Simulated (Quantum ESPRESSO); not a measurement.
**GaNi in Quantum ESPRESSO: convergence with SCF threshold**

Input of the first run (SCF threshold 0.001 Ry); the others differ in this setting and in those tied to it:

The input pw.in:

```
&CONTROL
  calculation = 'scf'
  prefix = 'pwscf'
  outdir = './tmp'
  pseudo_dir = './pseudo'
  tprnfor = .true.
  tstress = .true.
  disk_io = 'nowf'
/
&SYSTEM
  ibrav = 0
  nat = 2
  ntyp = 2
  ecutwfc = 114
  nbnd = 31
  occupations = 'smearing'
  smearing = 'fd'
  degauss = 0.00999582
  nspin = 2
  starting_magnetization(1) = 0
  starting_magnetization(2) = 0.0556
/
&ELECTRONS
  conv_thr = 0.001
  electron_maxstep = 120
  mixing_beta = 0.3
/
ATOMIC_SPECIES
Ga    69.7230 Ga.upf
Ni    58.6934 Ni.upf
CELL_PARAMETERS angstrom
   2.8860000000    0.0000000000    0.0000000000
   0.0000000000    2.8860000000    0.0000000000
   0.0000000000    0.0000000000    2.8860000000
ATOMIC_POSITIONS crystal
Ga     0.0270850000    0.0451130000    0.0066450000
Ni     0.5019870000    0.5008160000    0.5163180000
K_POINTS automatic
4 4 4 0 0 0
```

Potentials or basis: PseudoDojo 0.4 SR PBEsol stringent.

Command:

```sh
$ OMP_NUM_THREADS=1 pw.x -in pw.in > pw.out
```

The cell isn't the ideal one: atoms moved at random, drawn with an rms of 0.1 Å.

Hardware: 1 thread of Arm Neoverse V1 (shared host).

```csv
SCF threshold,"energy less the tightest run, at zero smearing (meV/atom)",pressure (GPa),largest force (eV/Å),absolute moment (μB),SCF cycles,CPU time (s),peak memory (GiB)
0.001 Ry,2.18,-10.06,0.679,0.03,6,58,0.17
0.0001 Ry,0.00,0.17,0.698,0.01,8,73,0.17
1e-05 Ry,0.00,0.17,0.698,0.01,8,74,0.17
1e-06 Ry,0.00,-0.84,0.720,0.00,11,96,0.18
1e-07 Ry,0.00,-0.84,0.720,0.00,11,97,0.18
1e-08 Ry,0.00,-0.91,0.718,0.00,12,110,0.18
1e-10 Ry,0.00,-0.96,0.718,0.00,14,120,0.18
1e-12 Ry,0.00,-0.96,0.718,0.00,18,150,0.18
```

Against the tightest run, the energy stays within 1 meV/atom from 0.0001 Ry on; the pressure stays within 0.1 GPa from 1e-08 Ry on; the largest force stays within 0.005 eV/Å from 1e-06 Ry on; the absolute moment stays within 0.02 μB from 0.0001 Ry on. The tightest run that finished is the yardstick and may itself not be fully converged.

Caveat, for the tightest run too: the k mesh is coarse (spacing up to 0.54 Å⁻¹), so the values aren't converged.

The version of Quantum ESPRESSO was 7.5.
